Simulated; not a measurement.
ZnNi under pressure

These are results of DFT PBEsol, scalar-relativistic, plane waves, PAW, not measurements. Cutoff 420 eV, 16×16×14 k-points (Γ-centred), Fermi-Dirac smearing of 0.15 eV. No spin polarisation. Phonons by linear response, acoustic sum rule imposed.

The cell, relaxed at this level:
```
CELL_PARAMETERS angstrom
2.66416 0.00000 0.00000
0.00000 2.66416 0.00000
0.00000 0.00000 3.23554
ATOMIC_POSITIONS crystal
Zn 0.50000 0.50000 0.50000
Ni 0.00000 0.00000 0.00000
```

In a metal, frequencies and elastic constants depend on the k mesh and the smearing, soft modes and shear constants most. Spin polarisation was left out, and a magnetic state may lie lower.

Question: The cell is relaxed again at 8 and 25 GPa. How do volume, gap and optical modes at Γ (cm⁻¹, counted from the lowest optical one; a degenerate one stands once) change?

Answer:
```tsv
	0 GPa	8 GPa	25 GPa
V/V0	1.000	0.959	0.895
gap (eV)	0.00	0.00	0.00
mode 1	223	242	275
mode 3	266	291	334
```

Timing: 3 timed runs behind this (PBEsol phonon) needed 1.8 to 2.2 min of wall time each, on one thread of Arm Neoverse V2. The hosts were shared with other jobs. The program was a development build.
